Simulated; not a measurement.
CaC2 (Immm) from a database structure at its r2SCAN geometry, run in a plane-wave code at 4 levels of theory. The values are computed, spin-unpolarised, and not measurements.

The r2SCAN input:
```yaml
crystal:
  lattice:
    - [-1.8893428773, 2.4353681839, 2.6649475245]
    - [1.8893428773, -2.4353681839, 2.6649475245]
    - [1.8893428773, 2.4353681839, -2.6649475245]
  atoms:
    - { symbol: Ca, position: [0.0, 0.0, 0.0] }
    - { symbol: C, position: [0.37182132, 0.5, 0.87182132] }
    - { symbol: C, position: [0.62817868, 0.5, 0.12817868] }
kpoints:
  mp_grid: { grid: [8, 8, 8] }
  band_path:
    path:
      - [0.0, 0.0, 0.0]
      - [0.5, 0.5, -0.5]
      - [0.3756562939, 0.6243437061, -0.3756562939]
      - [-0.3756562939, 0.3756562939, 0.3756562939]
      - [0.4587814653, -0.4587814653, 0.4587814653]
      - [0.5412185347, 0.4587814653, -0.4587814653]
      - [0.0, 0.5, 0.0]
      - [0.25, 0.25, 0.25]
      - [0.5, 0.0, 0.0]
      - [0.265625, -0.270833, 0.270833]
    npoints: 1
hamiltonian:
  xc: r2scan
scf:
  occupations: { method: fixed }
  n_extra_bands: 4
output:
  forces: true
  stress: true
  eigenvalues: true
```

Main results, then, where recorded, the levels near the gap in eV from the Fermi energy (columns number the bands from 0), one row a point of the path (Γ, X, F₂, Σ₀, Y₀, U₀, R, W, S, (0.266, -0.271, 0.271)):
```
Crystal: 3 atoms, lattice volume = 49.048 Å³
Symmetry: 8 space group operations
Space group: Immm (ITA 71)
```
```
Basis set: ecut = 500 eV, 1259 PW (Γ)
k-points: 95 of 512
SCF converged after 6 iterations
Free energy (F): -2325.418207 eV
Fermi energy:    4.014168 eV
--- Forces (eV/Å), atoms counted from 1 ---
  atom   1  Ca      0.00000      0.00000      0.00000
  atom   2  C       0.00000      0.00055      0.00000
  atom   3  C       0.00000    -0.00055      0.00000
--- Stress (GPa, compression-positive) ---
       -0.010340       0.000000       0.000000
        0.000000       0.005552       0.000000
        0.000000       0.000000      -0.002230
  P = ⅓ Tr σ = -0.0023 GPa (-0.023 kbar)
```
```tsv
band_5	band_6	band_7	band_8	band_9	band_10	band_11
-2.537	-2.200	-0.462	-0.210	2.765	4.090	6.249
-3.663	-2.143	-1.055	-0.811	4.956	5.418	7.321
-3.696	-1.905	-1.632	-0.713	5.790	6.220	6.411
-3.696	-1.905	-1.632	-0.713	5.790	6.220	6.411
-3.725	-2.124	-0.965	-0.823	4.985	5.500	7.176
-3.725	-2.124	-0.965	-0.823	4.985	5.500	7.176
-3.590	-2.741	-1.211	-0.791	4.864	6.875	7.309
-3.582	-1.873	-1.772	-0.608	4.300	4.877	6.924
-4.505	-1.627	-0.921	-0.186	5.267	6.066	6.848
-4.280	-1.586	-0.891	0.015	4.853	5.836	7.064
```

The r2SCAN gap is indirect, 2.75 eV (k = (0.266, -0.271, 0.271) to Γ), below the direct gap of 2.98 eV at Γ.

Problem. Another run on the same cell gave
```
Basis set: ecut = 420 eV, 951 PW (Γ)
k-points: 46 of 216
hybrid outer 1: dexx = +7.182e-3 eV, tail = 1.54e-5 eV
hybrid outer 2: dexx = +3.538e-7 eV, tail = 5.83e-9 eV, Δε = 1.20e-3 eV, ΔF = 4.84e-3 eV/Å
hybrid SCF converged: 2 outer / 11 inner (+2 warm-up)
Free energy (F): -2319.546867 eV
Fermi energy:    3.384987 eV
--- Forces (eV/Å), atoms counted from 1 ---
  atom   1  Ca      0.00000      0.00000      0.00000
  atom   2  C       0.00000      0.30577      0.00000
  atom   3  C       0.00000    -0.30577      0.00000
--- Stress (GPa, compression-positive) ---
        0.253529       0.000000       0.000000
        0.000000      -1.115468       0.000000
        0.000000       0.000000       0.366328
  P = ⅓ Tr σ = -0.1652 GPa (-1.652 kbar)
```
```tsv
band_5	band_6	band_7	band_8	band_9	band_10	band_11
-2.476	-2.429	-0.283	0.000	3.783	5.167	7.332
-3.714	-2.108	-1.141	-0.656	5.907	6.622	8.692
-3.742	-1.844	-1.549	-0.770	6.962	7.288	7.682
-3.742	-1.844	-1.549	-0.770	6.962	7.288	7.682
-3.783	-2.088	-1.044	-0.667	5.940	6.705	8.508
-3.783	-2.088	-1.044	-0.667	5.940	6.705	8.508
-3.610	-2.733	-1.063	-0.898	5.887	8.073	8.634
-3.629	-1.787	-1.693	-0.668	5.315	5.966	8.093
-4.638	-1.520	-0.747	-0.247	6.246	7.237	8.012
-4.398	-1.485	-0.717	-0.027	5.940	6.924	8.262
```
Which level of theory and mesh gave it?

Solution. It is HSE06, judged by the exchange loop and the size of the gap (a near hybrid could fit too), on 6×6×6; the blocks that differ from the first input, but for the band path:
```yaml
kpoints:
  mp_grid: { grid: [6, 6, 6] }
hamiltonian:
  xc: hse06
```
The HSE06 gap is direct at Γ: 3.78 eV. The mean pressure at these positions is -0.2 GPa, compression counted positive. The stress of a hybrid is loosely converged here.

r2SCAN0. Against the first input these blocks differ (the band path and keys that only write files left aside):
```yaml
kpoints:
  mp_grid: { grid: [6, 6, 6] }
hamiltonian:
  xc: r2scan0
```

```
Basis set: ecut = 500 eV, 1259 PW (Γ)
k-points: 46 of 216
hybrid outer 1: dexx = +5.494e-3 eV, tail = 1.06e-5 eV
hybrid outer 2: dexx = +4.883e-7 eV, tail = 6.58e-9 eV, Δε = 1.37e-3 eV, ΔF = 1.13e-3 eV/Å
hybrid SCF converged: 2 outer / 11 inner (+3 warm-up)
Free energy (F): -2324.921221 eV
Fermi energy:    2.890732 eV
--- Forces (eV/Å), atoms counted from 1 ---
  atom   1  Ca      0.00000      0.00000      0.00000
  atom   2  C       0.00000      0.75419      0.00000
  atom   3  C       0.00000    -0.75419      0.00000
--- Stress (GPa, compression-positive) ---
        0.161787       0.000000       0.000000
        0.000000      -3.184613       0.000000
        0.000000       0.000000       0.073944
  P = ⅓ Tr σ = -0.9830 GPa (-9.830 kbar)
```
```tsv
band_5	band_6	band_7	band_8	band_9	band_10	band_11
-2.694	-2.533	-0.281	0.000	4.695	6.151	8.401
-3.958	-2.188	-1.239	-0.685	6.899	7.664	9.787
-3.984	-1.913	-1.623	-0.856	8.002	8.341	8.738
-3.984	-1.913	-1.623	-0.856	8.002	8.341	8.738
-4.027	-2.167	-1.141	-0.696	6.933	7.749	9.595
-4.027	-2.167	-1.141	-0.696	6.933	7.749	9.595
-3.844	-2.825	-1.098	-1.003	6.847	9.178	9.763
-3.866	-1.864	-1.736	-0.756	6.308	6.947	9.181
-4.869	-1.577	-0.775	-0.327	7.183	8.294	9.061
-4.637	-1.537	-0.746	-0.107	6.929	7.954	9.324
```

r2SCAN0 gives a direct gap of 4.70 eV at Γ. The mean pressure at these positions is -1.0 GPa, compression counted positive. (The program warns that its thresholds are loose for a hybrid's stress.)

Hartree-Fock. Against the first input these blocks differ (the band path and keys that only write files left aside):
```yaml
kpoints:
  mp_grid: { grid: [6, 6, 6] }
hamiltonian:
  xc: hf
```

```
Basis set: ecut = 420 eV, 951 PW (Γ)
k-points: 46 of 216
hybrid outer 1: dexx = +4.255e-1 eV, tail = 3.38e-3 eV
hybrid outer 2: dexx = +2.395e-4 eV, tail = 2.03e-5 eV, Δε = 2.07e-2 eV, ΔF = 6.48e-2 eV/Å
hybrid outer 3: dexx = +2.950e-6 eV, tail = 1.68e-7 eV, Δε = 1.95e-3 eV, ΔF = 9.11e-3 eV/Å
hybrid outer 4: dexx = +1.292e-8 eV, tail = 6.87e-9 eV, Δε = 1.09e-4 eV, ΔF = 2.49e-4 eV/Å
hybrid SCF converged: 4 outer / 20 inner (+3 warm-up)
Free energy (F): -2291.183486 eV
Fermi energy:    1.250342 eV
--- Forces (eV/Å), atoms counted from 1 ---
  atom   1  Ca      0.00000      0.00000      0.00000
  atom   2  C       0.00000      2.67520      0.00000
  atom   3  C       0.00000    -2.67520      0.00000
--- Stress (GPa, compression-positive) ---
        6.304934       0.000000       0.000000
        0.000000      -4.880794       0.000000
        0.000000       0.000000       6.701851
  P = ⅓ Tr σ = 2.7087 GPa (27.087 kbar)
```
```tsv
band_5	band_6	band_7	band_8	band_9	band_10	band_11
-4.209	-4.135	-0.388	0.000	10.239	12.082	14.400
-5.667	-2.815	-2.636	-0.895	12.455	14.100	16.775
-5.678	-2.517	-2.445	-1.764	14.291	14.323	15.311
-5.678	-2.517	-2.445	-1.764	14.291	14.323	15.311
-5.749	-2.785	-2.528	-0.904	12.501	14.195	16.387
-5.749	-2.785	-2.528	-0.904	12.501	14.195	16.387
-5.460	-3.526	-2.475	-1.339	12.483	15.698	16.729
-5.565	-2.351	-2.161	-2.096	12.032	12.819	15.398
-6.692	-2.015	-1.655	-0.903	12.596	14.664	15.294
-6.481	-1.926	-1.424	-0.882	12.806	13.917	15.710
```

The Hartree-Fock gap is direct at Γ: 10.24 eV. With the atoms held, the mean pressure is +2.7 GPa (compression positive). (The program warns that its thresholds are loose for a hybrid's stress.)

Small level splittings and stresses of the hybrids carry the error of their coarser meshes.

Totals of different functionals can't be compared.

The meshes of the hybrids are coarse, so their gaps aren't converged to the digits shown.

Run times: 7 timed runs behind this (inputs of 3 atoms) took 2.3 to 79 s of wall time each (median 14 s), on 2 threads of Arm Neoverse V2. Among them: r2SCAN single point, 4.5 s; r2SCAN relaxation, 14 s; HSE06 single point, 56 s; r2SCAN0 single point, 79 s. Launch command: `dft run input.yaml --threads 2 --pin off --max-ram 2211MiB --backend cpu --events-out ev --progress --plain --runs-dir out`. Each time covers all that its run computed. The hosts were shared, and the program was a development build.
